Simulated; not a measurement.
The system is TiSi.

```
Ti Si
1.0
     3.79895    0.00000    0.00000
     0.00000    1.80670    2.13948
     0.00000   -1.80670    2.13948
Ti Si
1 1
Direct
  0.00000 0.04484 0.04484
  0.50000 0.55666 0.55666
```

The cell comes from a database or a generator and needn't be the stable form of this composition.

- Program: an electronic-structure code
- Task: relaxation of cell and atoms
- Functional: HF
- Potentials or basis: built-in PAW
- Cutoff: 420 eV (not typed: the program's choice for these potentials)
- k mesh: 4 × 5 × 5
- Occupations: fermi-dirac, width 0.05 eV
- Spin: no spin polarisation

At the start: volume 14.68 Å³/atom.

Q: Where does the relaxation end?

A: It ends after 9 steps and the volume is 15.95 Å³/atom (+8.6 %); space group Cmmm (No. 65, to 0.05 Å).

The path:
```tsv
step	energy change (eV)	largest force (eV/Å)	volume (Å³)
1	0.0000	0.0186	29.37
2	-0.1401	0.0276	32.36
3	-0.1552	0.0290	32.19
4	-0.1581	0.0258	31.84
5	-0.1589	0.0018	31.88
6	-0.1590	0.0003	31.89
7	-0.1616	0.0002	31.89
8	-0.1616	0.0000	31.91
9	-0.1616	0.0000	31.91
```

Final structure:
```yaml
crystal:
  lattice:
    - [3.91611, 0.00000, 0.00000]
    - [0.00000, 1.85623, 2.19461]
    - [0.00000, -1.85623, 2.19461]
  atoms:
    - { symbol: Ti, position: [0.00000, 0.05075, 0.05075] }
    - { symbol: Si, position: [0.50000, 0.55075, 0.55075] }
```

Caveat: the k mesh is coarse (spacing up to 0.46 Å⁻¹), so the values aren't converged, least of all with exact exchange; the plane-wave basis is chosen anew once the cell has moved, so the energies of steps on either side of that aren't comparable; the PAW data sets come from PBE, with cores solved anew for the run's functional, which leaves a small shift of forces and pressure.

Run time: the HF cell relaxation behind this (2 atoms in its input) needed 3.1 min (wall time) on one NVIDIA H100 GPU, with 2 threads of AMD EPYC 7R13 (Zen 3). The host was shared, and the program was a development build.
